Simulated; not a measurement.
# Br: the effect of functional

Crystal: Br.

```
Br
1.0
     3.36325   -2.32255    0.00000
     3.36325    2.32255    0.00000
     0.00000    0.00000    8.70230
Br
4
Direct
  0.36510 0.63490 0.39010
  0.13490 0.86510 0.89010
  0.63490 0.36510 0.60990
  0.86510 0.13490 0.10990
```

Alike in all runs:

| Quantity | Value |
| --- | --- |
| Program | unnamed code |
| Task | band structure |
| Potentials or basis | all-electron LAPW, scalar-relativistic |
| Cutoff | 319 eV (chosen from the basis error) |
| Basis error allowed | 0.002 eV/atom |
| k mesh | 7 × 7 × 3 |
| Occupations | fermi-dirac, width 0.05 eV |
| Spin | no spin polarisation |

```csv
functional,gap on the mesh (eV),pressure (GPa),largest force (eV/Å)
PBE,1.91,1.8,0.87
LDA,1.76,-1.2,0.69
PBEsol,?,?,?
r2SCAN,2.23,0.7,0.59
```

Problem. What does the run with functional PBEsol give?

Solution. gap on the mesh 1.85 eV; pressure 0.1 GPa; largest force 0.72 eV/Å.

A k mesh can miss the band edges.

Wall-clock times with 4 atoms in the input: LDA band structure, 51 s; PBE band structure, 52 s; PBEsol band structure, 53 s; r2SCAN band structure, 55 s. They ran on 2 threads of Arm Neoverse V2. This isn't a like-for-like benchmark. The hosts were shared, so the times are rough. The program was a development build.
